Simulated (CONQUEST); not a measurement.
# CdSe (F-43m) in CONQUEST: reference runs

How does CdSe come out in PBEsol? The cell is run as given.

All numbers are computed with CONQUEST 1.3; they aren't measurements. Logs are shortened: lines on timing, memory, paths and dates and some standing lists are left out, and cuts for length are marked.

### Step 1. Starting point

Symmetry: F-43m, No. 216, cubic system. Conventional cell: a = 6.141 Å, b = 6.141 Å, c = 6.141 Å, α = 90.00°, β = 90.00°, γ = 90.00°. Around Cd (site symmetry -43m) lie 4 Se at 2.66 Å. Se (site symmetry -43m) is surrounded by 4 Cd at 2.66 Å.

Measurements of this composition are mostly on another form, of space group No. 186.

### Step 2. Single point, PBEsol

The input, Conquest_input:

```
IO.Title CdSe
IO.Coordinates coords.dat
IO.FractionalAtomicCoords T
IO.Iprint 2
IO.Iprint_init 1
General.NumberOfSpecies 2
General.PseudopotentialType hamann
AtomMove.TypeOfRun static
AtomMove.FullStress T
Grid.GridCutoff 120
DM.SolutionMethod diagon
Diag.MPMesh T
Diag.GammaCentred T
Diag.MPMeshX 6
Diag.MPMeshY 6
Diag.MPMeshZ 5
Diag.kT 0.00183747
minE.SCTolerance 1e-6
SC.MaxIters 100
IO.AtomChargeOutput T
IO.DumpChargeDensity T
IO.DumpESPot T
%block ChemicalSpeciesLabel
1 112.410 Cd
2 78.960 Se
%endblock
```

The input, coords.dat:

```
    8.2052270573     0.0000000000     0.0000000000
    0.0000000000     8.2052270573     0.0000000000
    0.0000000000     0.0000000000    11.6039433870
4
  0.0000000000   0.0000000000   0.0000000000 1 T T T
  0.5000000000   0.5000000000   0.5000000000 1 T T T
  0.0000000000   0.5000000000   0.7500000000 2 T T T
  0.5000000000   0.0000000000   0.2500000000 2 T T T
```

Potentials or basis: PseudoDojo NC PBEsol, DZP, grid cutoff 120 Ha.

Run with:

```bash
$ OMP_NUM_THREADS=1 Conquest
```

What it wrote:

```text
Simulation cell dimensions:     8.2052 a0 x     8.2052 a0 x    11.6039 a0

      Atomic coordinates (a0)
         Atom         X         Y         Z  Species
            1    0.0000    0.0000    0.0000        1
            2    4.1026    4.1026    5.8020        1
            3    0.0000    4.1026    8.7030        2
            4    4.1026    0.0000    2.9010        2

         Monkhorst-Pack mesh:   6 x   6 x   5 gamma-centred
        This calculation includes non-local pseudopotentials,
         with a maximum core radius of      6.68472097

    Job title: CdSe
    Job to be run: static calculation

[... 5 lines left out ...]
      Using Fermi-Dirac smearing

    Integration grid size:     48 x   48 x   60

    Integration grid spacing:  0.171 a0 x 0.171 a0 x 0.193 a0

    Number of species:  2
    --------------------------------------------------------
    |   #  mass (au)  Charge (e)  SF Rad (a0)  NSF  Label  |
    --------------------------------------------------------
    |   1    112.410      20.000        6.962   19  Cd     |
    |   2     78.960      16.000        6.576   18  Se     |
    --------------------------------------------------------
          SCF tolerance:                 0.00000100
          SCF iterations:               100

    LibXC version:  6. 2. 2
    Using the GGA functional Perdew, Burke & Ernzerhof SOL
    Using the GGA functional Perdew, Burke & Ernzerhof SOL

           radial cut-off to be used is taken to be max PAO cut-off radius for this species:    6.684721

           greatest ang. mom. for making density from PAOs:  2

           radial cut-off to be used is taken to be max PAO cut-off radius for this species:    6.366323

           greatest ang. mom. for making density from PAOs:  2
    Minimum blocs/proc is     2160. Maximum blocs/proc is     2160
    set_atom_dens: In set_atomic_density, electrons :      72.000000000000
 matrix_size & matrix_size_padH =           74          74

    Screened ion int: energy:    -475.294422475929 Ha

    new_SC_potl: Starting.  Tolerance:  0.10000E-05

    PulayMixSC: Starting Pulay mixing, A_up =  0.500 A_dn =  0.500
    PulayMixSC: Spin non-polarised calculation.
          Harris-Foulkes Energy            :      -592.699110628187100 Ha
          (TS=0 as O(N) or entropic contribution is negligible)
          DFT Total Energy                 :      -592.640691102925302 Ha
          Total number of electrons        :        71.999999999999531
    PulayMixSC: Pulay iteration     1 residual:              0.12266E-02
          Harris-Foulkes Energy            :      -592.674033305061812 Ha
          GroundState Energy (E-(1/2)TS)   :      -592.674034463387898 Ha
          Free Energy (E-TS)               :      -592.674035621713870 Ha
          DFT Total Energy                 :      -592.671152382899436 Ha
          Total number of electrons        :        72.000029036499811
    PulayMixSC: Pulay iteration     2 residual:              0.51565E-03
          Harris-Foulkes Energy            :      -592.672625665104306 Ha
          GroundState Energy (E-(1/2)TS)   :      -592.672626226889633 Ha
          Free Energy (E-TS)               :      -592.672626788674847 Ha
          DFT Total Energy                 :      -592.672391193456519 Ha
          Total number of electrons        :        72.000043730711397
    PulayMixSC: Pulay iteration     3 residual:              0.23144E-03
          Harris-Foulkes Energy            :      -592.672420322421999 Ha
          GroundState Energy (E-(1/2)TS)   :      -592.672420996630535 Ha
          Free Energy (E-TS)               :      -592.672421670839071 Ha
          DFT Total Energy                 :      -592.672418746561107 Ha
          Total number of electrons        :        72.000059178559468
    PulayMixSC: Pulay iteration     4 residual:              0.15965E-04
          Harris-Foulkes Energy            :      -592.672418977819120 Ha
          GroundState Energy (E-(1/2)TS)   :      -592.672419647834545 Ha
          Free Energy (E-TS)               :      -592.672420317850083 Ha
          DFT Total Energy                 :      -592.672418874592267 Ha
          Total number of electrons        :        72.000060891629047
    PulayMixSC: Pulay iteration     5 residual:              0.63394E-05
          Harris-Foulkes Energy            :      -592.672418823877251 Ha
          GroundState Energy (E-(1/2)TS)   :      -592.672419492304471 Ha
          Free Energy (E-TS)               :      -592.672420160731804 Ha
          DFT Total Energy                 :      -592.672418822834743 Ha
          Total number of electrons        :        72.000060922210039
    PulayMixSC: Pulay iteration     6 residual:              0.26535E-06
    PulayMixSC: Reached SCF tolerance of  0.26535E-06 after      6 iterations
      | Number of electrons      =        72.000061
      |* band energy as 2Tr[K.H] =       -98.870422325531479 Ha
      |  screened ion-ion energy =      -475.294422475929196 Ha
      |  Ha correction           =         1.648266302664448 Ha
      |  XC correction           =       -20.155842551844128 Ha
      | GS Energy as E-(1/2)TS   =      -592.672419492304471 Ha
      | Free Energy as E-TS      =      -592.672420160731804 Ha
      |* Harris-Foulkes energy   =      -592.672418823877251 Ha
      |* DFT total energy        =      -592.672418822834743 Ha
      |  estimated accuracy      =        -0.000000001042508 Ha

    force: Forces on atoms (Ha/a0)
    force:  Atom   X              Y              Z
    force:     1   0.0000000000  -0.0000000000  -0.0000000000
    force:     2  -0.0000000000   0.0000000000   0.0000000000
    force:     3   0.0000000000  -0.0000000000   0.0000000000
    force:     4  -0.0000000000  -0.0000000000   0.0000000000

    force: Maximum force :        0.00000000(Ha/a0) on atom         1 in z direction
    force: Force Residual:        0.00000000 Ha/a0
    force: Total stress:          0.68394458    -0.00000000     0.00000000 GPa
                            -0.00000000     0.68394458     0.00000000
                             0.00000000     0.00000000     0.78618298
    force: Average pressure:     -0.71802404 GPa

    force: Finished force
    get_E_and_F: Change in energy during last step of electronic optimisation:  0.15394E-06

    BIBLIOGRAPHY: Please consider citing the following references in the conquest.bib file

    CONQUEST:         Bowler2002pt, Miyazaki2004, Nakata2020
    Basis:            Bowler2019
    DM:               Bowler:2006xr
    Pseudopotentials: Hamann2013, Bowler2019
    XC references from LibXC:
```

It took 84 s on 1 thread of Intel Xeon at 2.50GHz (Skylake/Cascade Lake), shared host; peak memory 0.69 GiB.

What came out:

```
Free energy            : -16127.4381 eV
Pressure               : -0.7 GPa
Band gap on the k mesh : 0.61 eV
Mulliken charges       : Cd +0.43; Se -0.43 e
```

Caveat: Mulliken charges move with the basis; the box holds several primitive cells, so bands are folded and the points are those of the box's own zone; the basis of atomic orbitals isn't converged, which shifts pressures, moduli and gaps; the run breaks the cell's symmetry a little.
